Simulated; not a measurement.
# Computed Hubbard U of Th2N2O under several protocols (linear response)

```
CELL_PARAMETERS angstrom
3.95140 0.00000 0.00000
-1.97570 3.42201 0.00000
0.00000 0.00000 5.98797
ATOMIC_POSITIONS crystal
N 0.33333 0.66667 0.65122
N 0.66667 0.33333 0.34878
O 0.00000 0.00000 0.00000
Th 0.33333 0.66667 0.25322
Th 0.66667 0.33333 0.74678
```

Plane waves and PAW, scalar-relativistic (no spin–orbit coupling), 6×6×4 k-mesh, space group P-3m1; spin: none. U acts on the Th 5f shell and is computed by perturbation theory on the q mesh given, once or until it repeats.

(1) What U results, and how much does the protocol matter?

Answers

(1) 
```csv
functional,mode,start,q mesh,projectors,cutoff (eV),U (eV),occupation in the last response cycle,gap with U
PBE,one shot,U = 0,2×2×2,all electron orthogonalised atomic,420,Th 5f: 2.54,0.72,1.96 eV
PBE,self-consistent,U = 0,2×2×2,all electron orthogonalised atomic,420,Th 5f: 2.32,0.59,1.96 eV
PBE,one shot,U = 0,3×3×2,all electron orthogonalised atomic,420,Th 5f: 2.55,0.72,1.96 eV
r2SCAN,one shot,U = 0,2×2×2,all electron orthogonalised atomic,500,Th 5f: 2.54,0.69,2.28 eV
PBE,one shot,U = 0,2×2×2,orthogonalised atomic,420,Th 5f: 2.37,0.78,1.96 eV
```

U is the difference of the inverse responses of the shell's occupation to a shift of its level, χ0⁻¹ − χ⁻¹. For the run that gives 2.37 eV: 1/(-0.2236) − 1/(-0.1459) = -4.47 + 6.85 = 2.38 eV (rounding, and the run's inverting the responses of all sites together, shift the last digit). χ0 is the response at fixed potentials; the self-consistent χ is smaller in size, because the electrons' repulsion opposes the change. With all else alike, changing the q mesh from 2×2×2 to 3×3×2 moves U by +0.01 eV; changing the projectors from all electron orthogonalised atomic to orthogonalised atomic moves U by -0.17 eV; changing the mode from one shot to self-consistent moves U by -0.22 eV.

Caveats: its cell was relaxed in this study with PBE, without a dispersion term; the structure was taken from the Materials Project database, whose cells are computed, and wasn't matched to a measured crystal.

Timing: 5 timed runs behind this (inputs of 5 atoms) took 14 to 52 s of wall time each (median 24 s), on 8 threads of Arm Neoverse V1. Launch command: `dft run input.yaml --threads 8 --pin off --max-ram 12288MiB --backend cpu --events-out ev --progress --plain --runs-dir out`. The hosts were shared with other jobs. The program was a development build.
